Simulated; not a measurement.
A plane-wave DFT run (scalar-relativistic PAW potentials unless the input names others): input and command.

```yaml
crystal:
  lattice:
    - [3.6683042724, 0.0, 0.0]
    - [0.0, 3.6683042724, 0.0]
    - [0.0, 0.0, 52.9182261964]
  atoms:
    - { symbol: Cl, position: [0.0, 0.5, 0.3744297891] }
    - { symbol: Ca, position: [0.5, 0.0, 0.3972888712] }
    - { symbol: H, position: [0.0, 0.0, 0.4224038564] }
    - { symbol: H, position: [0.5, 0.5, 0.4223795848] }
    - { symbol: Ca, position: [0.0, 0.5, 0.4474809971] }
    - { symbol: Cl, position: [0.5, 0.0, 0.4699654516] }
    - { symbol: Cl, position: [0.5, 0.5, 0.5300345382] }
    - { symbol: Ca, position: [0.0, 0.0, 0.5525189873] }
    - { symbol: H, position: [0.5, 0.0, 0.5776204274] }
    - { symbol: H, position: [0.0, 0.5, 0.5775961533] }
    - { symbol: Ca, position: [0.5, 0.5, 0.6027111204] }
    - { symbol: Cl, position: [0.0, 0.0, 0.6255702233] }
  periodic: [true, true, false]
  symmetry: { detect: false }
basis:
  ecutwfc: 420
  precision: f64
kpoints:
  mp_grid: { grid: [6, 6, 1], shift: [0.5, 0.5, 0.0] }
hamiltonian:
  xc: pbe
  dispersion: d3bj
scf:
  occupations: { method: gaussian, width: 0.02 }
  eigensolver: { kind: davidson }
output:
  forces: true
  eigenvalues: true
  stress: true
```

```bash
dft run input.yaml --threads 2 --pin off --max-ram 6144MiB --backend cpu --events-out ev --progress --plain --runs-dir out
```

Abridged log:
```
Pseudopotentials: kind: paw
Pseudopotential: Cl, paw, valence charge 7, recommended cutoff 420 eV (normal)
Pseudopotential: Ca, paw, valence charge 10, recommended cutoff 420 eV (normal)
Pseudopotential: H, paw, valence charge 1, recommended cutoff 420 eV (normal)
Functional definition: PBE
Crystal: 12 atoms, lattice volume = 712.092 Å³
Basis set: ecut = 420 eV, 13961 PW (Γ), exchange–correlation on 50×50×720 points (8 copies of the dense FFT grid, shifted against one another)
Bands: 48, of which v1, the nominal top of the filled ones, is band 36 counted from 1 (35 counted from 0)
Symmetry: 1 space group operations
k-points: 18 of 36 (time reversal used)
Initial density: superposition of atomic densities (neutral atoms: chi_scale 0, normalization atom), corrected by the library's trained network
Initial wavefunctions: pseudopotential atomic-orbital guess
Functional: x = pbe(κ = 0.804, μ = 0.21951497), c = pbe(β = 0.06672455)
SCF iter   1: F=—  HF=-11669.044587 eV  |F-HF|=—  |Δ(HF+E_count)|=         —  Δρ=6.35e-4  dr2=2.29e-3  ethr=1.77e-3  ⟨swp⟩=18.4  Hψ=5951  notcnv=9
SCF iter   2: F=—  HF=-11669.050435 eV  |F-HF|=—  |Δ(HF+E_count)|=   5.85e-3  Δρ=3.19e-4  dr2=4.83e-4  ethr=3.19e-6  ⟨swp⟩=7.4  Hψ=3687  notcnv=0  defer=91
SCF iter   3: F=—  HF=-11669.051199 eV  |F-HF|=—  |Δ(HF+E_count)|=   7.64e-4  Δρ=7.86e-5  dr2=5.52e-5  ethr=6.70e-7  ⟨swp⟩=5.6  Hψ=2346  notcnv=0  defer=64
SCF iter   4: F=—  HF=-11669.051221 eV  |F-HF|=—  |Δ(HF+E_count)|=   2.17e-5  Δρ=2.71e-5  dr2=9.49e-6  ethr=7.66e-8  ⟨swp⟩=5.0  Hψ=2069  notcnv=0  defer=47
SCF iter   5: F=—  HF=-11669.051224 eV  |F-HF|=—  |Δ(HF+E_count)|=   3.60e-6  Δρ=8.41e-6  dr2=5.33e-7  ethr=6.89e-10  ⟨swp⟩=4.7  Hψ=4051  notcnv=0  defer=19
SCF iter   6: F=-11669.051225 eV  HF=-11669.051225 eV  |F-HF|=5.95e-8  |Δ(HF+E_count)|=   5.04e-7  Δρ=2.50e-6  dr2=5.02e-8  ethr=6.89e-10  ⟨swp⟩=3.5  Hψ=1845  notcnv=0  defer=18
the search or the solves at the SCF's close may have found levels that the self-consistency loop had missed (the run counts none). By its estimate they hold under 1e-12 electrons; where the run keeps them, the occupations were computed again with them
SCF 1 converged in 6 iterations: F = -11669.051225 eV  dr2 = 5.02e-8
  Residual-converged pass: ⟨swp⟩=4.3  Hψ=2449  notcnv=0  max |occ|·‖R‖ = 6.6e-6 eV (tolerance 6.7e-6 eV) dr2=5.98e-8  dr2_onsite=3.92e-9  max |Δocc| = 0.0e0
SCF converged after 6 iterations
Free energy (F): -11669.051225 eV
Harris-Foulkes:  -11669.051225 eV  (|F-HF|=5.95e-8)
Internal energy: -11669.051225 eV  (E = F + TS)
E sigma→0 (E₀):  -11669.051225 eV
Fermi energy:    -4.451705 eV
  E_disp       = -2.144203  (pairwise vdW)
--- Forces (eV/Å), atoms counted from 1 ---
  atom   1  Cl     0.00000094    -0.00000025     0.00180648
  atom   2  Ca    -0.00000089     0.00000032    -0.00929477
  atom   3  H      0.00000107     0.00000037    -0.00361953
  atom   4  H     -0.00000137    -0.00000035    -0.00229415
  atom   5  Ca     0.00000116     0.00000143     0.00546944
  atom   6  Cl    -0.00000147    -0.00000286     0.00642919
  atom   7  Cl     0.00000043     0.00000068    -0.00641642
  atom   8  Ca    -0.00000003    -0.00000069    -0.00549178
  atom   9  H     -0.00000039    -0.00000049     0.00231899
  atom  10  H      0.00000063     0.00000110     0.00364454
  atom  11  Ca    -0.00000037    -0.00000034     0.00927119
  atom  12  Cl     0.00000016     0.00000117    -0.00180178
--- 2D stress c σ (N/m, compression-positive) ---
       -0.180812       0.000001       0.000000
        0.000001       0.189345       0.000000
        0.000000       0.000000       0.000000
  P = ½ c Tr σ = 0.0043 N/m
  ° read free of the cell's end (the report's vacuum.weakly_bound_levels)
```

Apart from outputs, empty bands and the relaxation, which only the reference makes, the input differs from a reference run on usual settings in kpoints.mp_grid.shift: not typed → [0.5, 0.5, 0.0]; crystal.symmetry: not typed → {"detect": false}; scf.eigensolver.kind: not typed → "davidson"; basis.precision: not typed → "f64". The reference, at the same geometry, ended its own course with largest force 0.009 eV/Å, gap on the mesh 3.95 eV. This run converged in 6 SCF iterations with an energy at zero smearing 0.02 meV/atom below the reference's, largest force 0.009 eV/Å, gap on the mesh 4.23 eV.

Time and hardware: of two timed runs behind this (inputs of 12 atoms), the shorter took 78 s of wall time and the longer 3.2 min, on 2 threads (processor not recorded). Of these: PBE+D3(BJ) relaxation, 3.2 min. The program was a development build.
